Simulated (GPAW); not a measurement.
Crystal: Au.

```xyz
2
Lattice="1.4113 -2.5559 0.0000 1.4113 2.5559 0.0000 0.0000 0.0000 4.8932" Properties=species:S:1:pos:R:3 pbc="T T T"
Au    1.4113    0.8451    1.2233
Au    1.4113   -0.8451    3.6699
```

This isn't the form of Au at room conditions, which is fcc.

| Quantity | Value |
| --- | --- |
| Program | GPAW 26.7.0 |
| Task | relaxation of cell and atoms |
| Functional | PBEsol |
| Potentials or basis | PAW data sets generated in the run's folder for this functional |
| Cutoff | 600 eV |
| Basis | pw |
| k mesh | 8 × 8 × 4 |
| Occupations | fermi-dirac, width 0.05 eV |
| Spin | no spin polarisation |

At the start: pressure -2.4 GPa; volume 17.65 Å³/atom.

Task: How do energy, volume and symmetry change on relaxing?

Result: Over 16 steps the energy falls by 8.4 meV/atom and the volume is 17.36 Å³/atom (-1.6 %); space group Cmcm (No. 63, to 0.05 Å).

Step by step:
```csv
step,energy change (eV),largest force (eV/Å),pressure (GPa),volume (Å³)
1,0.0000,0.0023,-2.36,35.30
2,-0.0034,0.0008,-1.48,35.11
3,-0.0079,0.0067,0.76,34.64
4,-0.0091,0.0095,0.90,34.61
5,-0.0142,0.0564,0.85,34.62
6,-0.0148,0.0399,0.23,34.74
7,-0.0149,0.0379,-0.03,34.79
8,-0.0150,0.0370,-0.21,34.82
9,-0.0152,0.0355,-0.45,34.86
10,-0.0156,0.0301,-0.66,34.88
11,-0.0160,0.0148,-0.56,34.84
12,-0.0163,0.0113,-0.24,34.77
13,-0.0165,0.0105,0.15,34.69
14,-0.0166,0.0081,0.21,34.68
15,-0.0167,0.0020,0.19,34.69
16,-0.0168,0.0001,0.07,34.72
```

Final structure:
```
Au
1.0
     1.39523   -2.61913    0.00000
     1.39523    2.61913    0.00000
     0.00000    0.00000    4.75052
Au
2
Direct
  0.34220 0.65780 0.25000
  0.65780 0.34220 0.75000
```

Caveat: with this Au data set, volumes or pressures lay over 1.5 % or 2 GPa off other programs in two to four cells of ten; the real-space grid changes only in steps as the cell moves.

Time and hardware: the PBEsol cell relaxation behind this (2 atoms in its input) needed 4.9 min (wall time) on one thread of Intel Xeon 6975P-C (Granite Rapids). The host was shared with other jobs, which can slow a run.
